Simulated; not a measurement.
Ti₃AlC: a faulty run and its cure

Someone meant to compute Ti₃AlC with PBE, plane waves and PAW and wrote this input.

```yaml
crystal:
  lattice:
    - [4.16993733, 0.0, 0.0]
    - [0.0, 4.16993733, 0.0]
    - [0.0, 0.0, 4.16993733]
  atoms:
    - { symbol: Ti, position: [0.5, 0.5, 0.0] }
    - { symbol: Ti, position: [0.5, 0.0, 0.5] }
    - { symbol: Ti, position: [0.0, 0.5, 0.5] }
    - { symbol: Al, position: [0.0, 0.0, 0.0] }
    - { symbol: C, position: [0.5, 0.5, 0.5] }
basis:
  ecutwfc: 420
kpoints:
  mp_grid: { grid: [8, 8, 8] }
hamiltonian:
  xc: pbe
scf:
  occupations: { method: gaussian, width: 0.1 }
output:
  forces: true
  stress: true
  eigenvalues: true
magnetization:
  spin_orbit: true
```

Command:

```bash
dft run input.yaml --threads 1 --pin off --max-ram 2560MiB --backend cpu --events-out ev --progress --plain --runs-dir out
```

From the log:

```text
Error: inconsistent input (magnetization.spin_orbit, magnetization.noncollinear): true requires noncollinear: true — spin–orbit coupling acts on 2-spinor wavefunctions; set both flags
```

**Question.** What is wrong, and how is it cured?

**Answer.** The fault is spin-orbit coupling without non-collinear spin. The coupling acts on two-component spinors. The cure is the spin-orbit key removed, as no coupling was intended (to keep it, non-collinear spin must be switched on).

The change to the input:

```diff
-magnetization:
-  spin_orbit: true
```

With the mended input the run converges and gives a pressure of 1.00 GPa, no gap.

Time of the mended run: 9.3 s on 1 thread of Intel(R) Xeon(R) Processor @ 2.50GHz (Skylake/Cascade Lake), on a shared host, peak memory 0.39 GiB.